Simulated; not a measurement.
Stoichiometric slabs of InAs (F-43m (No. 216)), cut along different planes. They are 11 to 11 Å thick, cut from the relaxed bulk and then relaxed; γ is the mean of both faces, φ the top face's.

```cif
data_structure
_symmetry_space_group_name_H-M 'F-43m'
_symmetry_Int_Tables_number 216
_cell_length_a 6.0875
_cell_length_b 6.0875
_cell_length_c 6.0875
_cell_angle_alpha 90.000
_cell_angle_beta 90.000
_cell_angle_gamma 90.000
_cell_volume 225.58
loop_
_atom_site_label
_atom_site_type_symbol
_atom_site_symmetry_multiplicity
_atom_site_Wyckoff_symbol
_atom_site_fract_x
_atom_site_fract_y
_atom_site_fract_z
_atom_site_occupancy
In1 In 4 a 0.00000 0.00000 0.00000 1
As1 As 4 c 0.25000 0.25000 0.25000 1
```

Computed with DFT PBEsol, scalar-relativistic, plane waves, PAW. Cutoff 420 eV, k spacing 0.19 to 0.25 Å⁻¹, dipole correction; spin where the bulk is magnetic.

| slab | cell (Å²) | γ as cut (J/m²) | γ relaxed (J/m²) | φ (eV) | bulk gap (eV) |
| --- | --- | --- | --- | --- | --- |
| (111), In/As | 16.0 | 1.03 | 1.01 | 3.43 | 0.0 |
| (100), In/As | 18.5 | 1.44 | 1.42 | 4.45 | 0.0 |

Problem. Estimate γ for (110), InAs/InAs (cell 26.2 Å², bulk gap 0.0 eV).

Solution. 0.93 J/m² as cut and 0.55 J/m² relaxed, the lowest of the 3.

Problem. Which of these faces must appear on a crystal's equilibrium shape?

Solution. By Wulff's rule each face lies at a distance from the centre in proportion to its γ, so the lowest, (110), InAs/InAs at 0.55 J/m², lies nearest and is sure to appear among those computed; areas also depend on angles and on how many equivalent faces there are.

Where a slab's two faces differ, γ is their mean, each face has its own, which moves with the chemical potentials, and such polar cuts usually reconstruct, which these small cells can't show; the order above holds for the means.

Run times: 12 of the runs behind this took 6.3 s to 18 min of wall time each (median 42 s), on 1 to 4 threads of Intel Xeon Platinum 8259CL (Skylake/Cascade Lake) or Intel Xeon at 2.7 GHz (where recorded). Of these: PBEsol single point (6 runs, 2 to 12 atoms), 15 s to 3.1 min each on one thread; PBEsol cell relaxation (2 atoms), 39 s on one thread; PBEsol relaxation (3 runs, 8 to 12 atoms), 2.3 to 18 min each on one thread. This isn't a like-for-like benchmark. Some hosts were shared, and the program was a development build.
